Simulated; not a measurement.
# SnPt₃

**What was measured.** A cell as deposited of cubic SnPt3 (space group Pm-3m), temperature not stated, from the Crystallography Open Database (1981), has a = 4.000 Å and 16.00 Å³/atom.

The computed numbers are results of r²SCAN, scalar-relativistic (no spin polarisation) in a plane-wave PAW code at 500 eV, Γ-centred 8×8×8 mesh, 0.05 eV Gaussian smearing; PAW files: the program's generated set soft_2.

```
Sn Pt
1.0
     4.02537    0.00000    0.00000
     0.00000    4.02537    0.00000
     0.00000    0.00000    4.02537
Sn Pt
1 3
Direct
  0.00000 0.00000 0.00000
  0.00000 0.50000 0.50000
  0.50000 0.00000 0.50000
  0.50000 0.50000 0.00000
```

The chain of runs began from a cell as deposited in COD, expanded in volume.

The cell above was scaled in volume, its shape and atoms being fixed by the lattice's symmetry. Energies are counted from the cell above.

Cell and atoms are those of this level's equilibrium.

```
V (Å³/atom)  ΔE (meV/atom)  P (GPa)
      15.65           19.5     10.0
      15.98            4.6      4.7
      16.31            0.0      0.0
      16.63            4.4     -4.2
      16.96              ?        ?
      17.45           47.9    -12.4
```

Q: Fill in the withheld row.

A: ΔE (meV/atom): 16.7, P (GPa): -7.8.

Q: What do the points give for the equilibrium volume, the bulk modulus and its pressure derivative (third-order Birch–Murnaghan)?

A: V0 = 16.30 Å³/atom, B0 = 221 GPa, B0′ = 5.5.

B0·V0 = 221.4 GPa × 16.30 Å³ = 22.53 eV/atom sets the scale: near the minimum ΔE ≈ ½ B0 V0 x², with x = V/V0 − 1, and a pressure of 2.2 GPa squeezes the volume by about 1 %. At the ends of the curve: x = −4.0 % predicts 17.9 meV/atom and the run gives 19.5; x = +7.0 % predicts 55.5 meV/atom and the run gives 47.9. The curve is steeper than the parabola on the compressed side and flatter on the expanded side: the bulk modulus rises with pressure.

**Against experiment.** r²SCAN gives 4.025 Å and 16.31 Å³/atom, +1.9 % in volume (+0.6 % in length) from the database's cell. The static lattice lacks zero-point motion and thermal expansion, roughly 0.3 to 0.9 % in volume at 300 K (room temperature assumed) by Grüneisen's rule, γ·3k_BT/(B0·V0) with γ of 1 to 2.5, so this level's own overestimate is larger than the figure, nearer 2.3 to 2.8 %. Spin–orbit coupling, left out, also moves the volume of such heavy elements' compounds.

Spin–orbit coupling, which matters for such heavy elements, is left out. The run is a metal.

Cost: 6 of the runs behind this (r2SCAN single point; inputs of 4 atoms) took 1.2 to 8.3 s of wall time each (median 1.3 s), on 4 threads of AMD EPYC 9R45 (Zen 5). Launch command: `dft run input.yaml --threads 4 --pin off --max-ram 7168MiB --backend cpu --events-out ev --progress --plain --runs-dir out`. The hosts were shared, so the times are rough. The program was a development build.
